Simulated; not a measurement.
# AgI: pressure against volume, fitted

```yaml
crystal:
  lattice:
    - [4.58000, 0.00000, 0.00000]
    - [0.00000, 4.58000, 0.00000]
    - [0.00000, 0.00000, 6.00000]
  atoms:
    - { symbol: Ag, position: [0.00000, 0.00000, 0.00000] }
    - { symbol: Ag, position: [0.50000, 0.50000, 0.00000] }
    - { symbol: I, position: [0.50000, 0.00000, 0.30000] }
    - { symbol: I, position: [0.00000, 0.50000, 0.70000] }
```

Atoms are numbered in the order listed.

The cell is COD entry 1509387, as deposited and not checked against the literature; nothing was relaxed.

No spin–orbit coupling, which matters for the heavy atoms here.

These are results of DFT, PBE, all-electron LAPW, scalar-relativistic, not measurements.

Settings: a Γ-centred 5×5×4 k mesh, Fermi–Dirac smearing of 0.01 eV, basis error target 1 meV/atom, no spin polarisation.

The cell is scaled evenly. Fractional coordinates are held (clamped ions).

```tsv
V (Å³/atom)	P (GPa)
29.577	3.20
30.206	2.24
30.835	1.40
31.150	1.01
31.465	0.65
31.779	0.31
32.094	0.00
33.352	-1.09
```

(1) Fit a third-order Birch–Murnaghan curve to the pressures.

(2) Predict the pressure at the withheld volume, 32.723 Å³/atom.

Answers

(1) P = (3B0/2)(y^(7/2) − y^(5/2))[1 + (3/4)(B0′ − 4)(y − 1)] with y = (V0/V)^(2/3) fits within 0.01 GPa for V0 = 32.090 Å³/atom, B0 = 31.4 GPa and B0′ = 5.48.

(2) There y = 0.9871, so the fit gives -0.58 GPa; the run gave -0.58 GPa.

Timing: 9 timed runs behind this (inputs of 4 atoms) took 18 to 39 s of wall time each (median 37 s), on one thread of Arm Neoverse V2 or Intel Xeon 6975P-C (Granite Rapids). Launch command: `dft run input.yaml --threads 1 --pin off --max-ram 4096MiB --backend cpu --events-out ev --progress --plain --runs-dir out`. The hosts were shared, so the times are rough. The program was a development build.
